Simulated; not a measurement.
# KNbO3 (P4mm): scan of the Hubbard U

What does the Hubbard U change in KNbO3 (P4mm)? Wanted for KNbO3 (P4mm): a scan of the Hubbard U.

All numbers are computed with the Python package of the program. Level of theory: DFT PBE+U, plane waves, PAW.

## Step 1: The system

The structure is tetragonal, space group P4mm (No. 99). The conventional cell has a = 3.996 Å, b = 3.996 Å, c = 4.063 Å, α = 90.00°, β = 90.00°, γ = 90.00°. Around K (site symmetry 4mm) lie 12 O at 2.79 to 2.91 Å. Around Nb (site symmetry 4mm) lie 6 O at 1.85 to 2.21 Å. Around O (site symmetry 2mm) lie 2 Nb at 2.00 Å and 4 K at 2.79 to 2.91 Å.

The script holds or builds the structure itself.

## Step 2: The script

Input file knbo3.py:

```python
"""DFT+U scan for KNbO3."""

import dft as az
import numpy as np
from tabulate import tabulate

FILLING = "fixed"
KGRID = (6, 6, 6)


def count_gap(report):
    # lowest empty less highest filled band, counting bands; zero where they overlap
    return max(report.get("gap_by_band_count_ev") or 0.0, 0.0)


def main() -> None:
    cell = (
        az.Lattice.from_parameters(3.996, 3.996, 4.063, alpha=90.0, beta=90.0, gamma=90.0)
        .atom("K", (0.0, 0.0, 0.018))
        .atom("Nb", (0.5, 0.5, 0.5))
        .atom("O", (0.5, 0.5, 0.044))
        .atom("O", (0.5, 0.0, 0.54))
        .atom("O", (0.0, 0.5, 0.54))
    )

    model = cell.calculation()
    model = model.occupations(FILLING)
    model = model.kpoints(*KGRID)
    model = model.band_table()
    rows = []
    for u in [0.0, 2.0, 4.0, 6.0]:
        summary = model.hubbard("Nb", "d", u_eff=u).run(threads=1, pin="off").report
        shell = summary["hubbard"]["n_scf"]
        rows.append((u, count_gap(summary), sum(shell) / len(shell), summary["n_iterations"]))
    print(tabulate(rows, headers=["U_eff eV", "gap by band count eV", "Nb d occupation (projector)", "iterations"], floatfmt=".4f", tablefmt="pipe"))


if __name__ == "__main__":
    main()
```

## Step 3: The input behind the calls

The engine receives this input (first run):

```yaml
crystal:
  lattice:
    a: 3.996
    b: 3.996
    c: 4.063
    alpha: 90.0
    beta: 90.0
    gamma: 90.0
  atoms:
    - { symbol: K, position: [0.0, 0.0, 0.018] }
    - { symbol: Nb, position: [0.5, 0.5, 0.5] }
    - { symbol: O, position: [0.5, 0.5, 0.044] }
    - { symbol: O, position: [0.5, 0.0, 0.54] }
    - { symbol: O, position: [0.0, 0.5, 0.54] }
kpoints:
  mp_grid:
    grid: [6, 6, 6]
hamiltonian:
  hubbard:
    - { species: Nb, l: d, u_eff: 0.0 }
scf:
  occupations:
    method: fixed
output:
  eigenvalues: true
```

## Step 4: Launch

The run is started by

```bash
> python knbo3.py
```

Output:

```text
DeckWarning: basis.ecutwfc = 420 eV, auto-derived from the records' recommended cutoffs: set by K (normal level)
|   U_eff eV |   gap by band count eV |   Nb d occupation (projector) |   iterations |
|-----------:|-----------------------:|------------------------------:|-------------:|
|     0.0000 |                 1.5914 |                        3.1831 |            9 |
|     2.0000 |                 1.7859 |                        3.1065 |            9 |
|     4.0000 |                 2.0141 |                        3.0230 |            9 |
|     6.0000 |                 2.2848 |                        2.9319 |            9 |
```

(Warnings from the package without file and line.)

It took 37 s on 1 thread of Arm Neoverse V1, shared host; peak memory 0.46 GiB.

## Step 5: What changed from run to run

The engine's inputs for the other runs:

Run 2, against run 1:

```diff
@@ -20 +20 @@
-    - { species: Nb, l: d, u_eff: 0.0 }
+    - { species: Nb, l: d, u_eff: 2.0 }
```

Run 3, against run 1:

```diff
@@ -20 +20 @@
-    - { species: Nb, l: d, u_eff: 0.0 }
+    - { species: Nb, l: d, u_eff: 4.0 }
```

Run 4, against run 1:

```diff
@@ -20 +20 @@
-    - { species: Nb, l: d, u_eff: 0.0 }
+    - { species: Nb, l: d, u_eff: 6.0 }
```

## Step 6: The engine's runs

One row for each of the 4 runs:

```csv
run,U (eV),energy (eV/atom),gap on the mesh (eV),SCF cycles,CPU time (s)
1,0.0,-1559.5117,1.59,9,9.6
2,2.0,-1559.0820,1.79,9,8.6
3,4.0,-1558.6589,2.01,9,8.9
4,6.0,-1558.2435,2.28,9,9.3
```

Totals under unlike functionals or potentials can't be compared directly.

## Step 7: What came out

```
       quantity                                value
  runs compared                                    4
gap on the mesh  1.59 (U = 0.0) to 2.28 eV (U = 6.0)
```

**Reading.** From U = 0 to 6 eV the gap on the mesh goes from 1.59 eV to 2.28 eV. Notes:
- The run is spin-unpolarised.
- Under fixed occupations the level called the Fermi level is the highest filled one on the SCF mesh; off the mesh a filled band can lie a little above it.
- No functional is typed, so the default, PBE, holds.
- Levels are Kohn-Sham eigenvalues on this mesh, without spin-orbit coupling.
- Shell occupations and the effect of U depend on the projectors; a run with no .spin step is spin-unpolarised, and each U may end in a state that isn't the lowest.
